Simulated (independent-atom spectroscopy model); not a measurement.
Calculated for a thin film: kinematic factor at the mean atomic weight, Rutherford cross section in the laboratory frame with L'Ecuyer screening, area = atoms × cross section. Energy loss, isotope splitting and nuclear resonances are left out, resolution is ideal, and atoms about as light as the ion give no peak. Conditions: 2 MeV ⁴He ions, scattering angle 170°.

Q: Every element of the compound shows at least one peak. Which elements are present, and in what ratio?

| energy (keV) | relative intensity |
| --- | --- |
| 505 | 2.1 |
| 725 | 8.3 |
| 1660 | 100.0 |

In this model the signal per atom, relative to the largest, is 0.0211 for the peak at 505, 0.0416 for the peak at 725, 1.00 for the peak at 1660.

A: RbCO₂. Assignments: 505 C, 725 O, 1660 Rb. Intensity over signal per atom gives C 2.1/0.0211 ≈ 100, O 8.3/0.0416 ≈ 200, Rb 100.0/1.00 ≈ 100, in the ratio 1 : 2 : 1.
